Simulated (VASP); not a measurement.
## BaO: Born charges and dielectric tensor with LDA

Crystal: BaO.

```
Ba O
1.0
     3.78256    0.00000    0.00000
    -1.89128    3.27579    0.00000
     0.00000    0.00000    6.58306
Ba O
2 2
Direct
  0.33333 0.66667 0.25000
  0.66667 0.33333 0.75000
  0.00000 0.00000 0.50000
  0.00000 0.00000 0.00000
```

The cell comes from a database or a generator and needn't be the stable form of this composition.

```json
{"Program": "VASP 6.6.1", "Task": "Born charges and dielectric tensor", "Functional": "LDA", "Potentials or basis": "VASP PAW LDA potentials, release 64 (Ba_sv, O)", "Cutoff": "600 eV", "k mesh": "9 × 9 × 4", "Occupations": "gaussian, width 0.02 eV", "Spin": "no spin polarisation", "Further INCAR settings": "ALGO = Fast; EDIFF = 1e-08; IBRION = 8; NSW = 1"}
```

```json
{
  "Band gap on the k mesh": "2.30 eV, indirect (least direct gap 2.36 eV)",
  "Electronic dielectric tensor (diagonal)": "4.58, 4.58, 4.92",
  "Born charges (mean of the diagonal)": "Ba +2.59; O -2.59 e",
  "Highest phonon frequency at Γ, LO-TO splitting left out": "420 cm⁻¹"
}
```

Levels at points of the mesh, in eV from the valence-band top:
```tsv
k point	band 13	band 14	band 15	band 16	band 17	band 18	band 19	band 20
(0.00, 0.00, 0.00)	-1.06	-0.92	-0.92	0.00	3.09	3.86	4.05	5.13
(0.00, 0.00, 0.50)	-1.03	-1.03	-1.03	-1.03	4.01	4.01	5.57	5.57
```

Phonon frequencies in cm⁻¹ (negative: imaginary):
```csv
q point,frequencies
"(0.000, 0.000, 0.000)",-1 0 0 84 84 140 166 166 169 219 219 420
```

Electronic dielectric tensor:
```
4.58 0.00 0.00
0.00 4.58 0.00
0.00 0.00 4.92
```

Born effective charge tensors (e):
atom 1, Ba
```
2.41 0.00 0.00
0.00 2.41 0.00
0.00 0.00 2.94
```
atom 2, Ba
```
2.41 0.00 0.00
0.00 2.41 0.00
0.00 0.00 2.94
```
atom 3, O
```
-2.41  0.00  0.00
 0.00 -2.41  0.00
 0.00  0.00 -2.94
```
atom 4, O
```
-2.41  0.00  0.00
 0.00 -2.41  0.00
 0.00  0.00 -2.94
```

Run time: 34 min on 1 thread of AMD EPYC 9R45 96-Core Processor (Zen 5), on a shared host, peak memory 0.8 GiB.

Caveat: spin-orbit coupling is left out, which moves the levels of the heavy elements; an odd mesh through Γ misses points on the zone boundary, where band edges often lie.
